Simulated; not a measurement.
## CuPd: equation of state with PBEsol

Crystal: CuPd.

```
CELL_PARAMETERS angstrom
1.35458 0.78207 4.21895
-1.35458 0.78207 4.21895
0.00000 -1.56413 4.21895
ATOMIC_POSITIONS crystal
Pd 0.50000 0.50000 0.50000
Cu 0.00000 0.00000 0.00000
```

The cell comes from a database or a generator and needn't be the stable form of this composition.

```
Program             : unnamed code
Task                : equation of state
Functional          : PBEsol
Potentials or basis : built-in PAW
Cutoff              : 420 eV
Density cutoff      : 1680 eV
k mesh              : 11 × 11 × 11
Occupations         : fermi-dirac, width 0.05 eV
Spin                : no spin polarisation
```

```json
{
 "Equilibrium volume": "13.10 Å³/atom",
 "Bulk modulus at fixed shape and positions": "186 GPa",
 "Pressure derivative of the bulk modulus": "5.3"
}
```

Energy against volume, from the lowest point:
| volume (Å³/atom) | energy (meV/atom) |
| --- | --- |
| 12.604 | 11.99 |
| 12.872 | 2.43 |
| 13.140 | 0.00 |
| 13.408 | 3.84 |
| 13.676 | 13.20 |
| 13.945 | 27.41 |
| 14.213 | 45.88 |

All runs of the series together: 15 s on 2 threads of AMD EPYC 7R13 Processor (Zen 3), on a shared host.

Caveat: the cell was scaled at fixed shape and fractional positions, which overstates the stiffness of a crystal with free parameters, most of all of layers and chains.
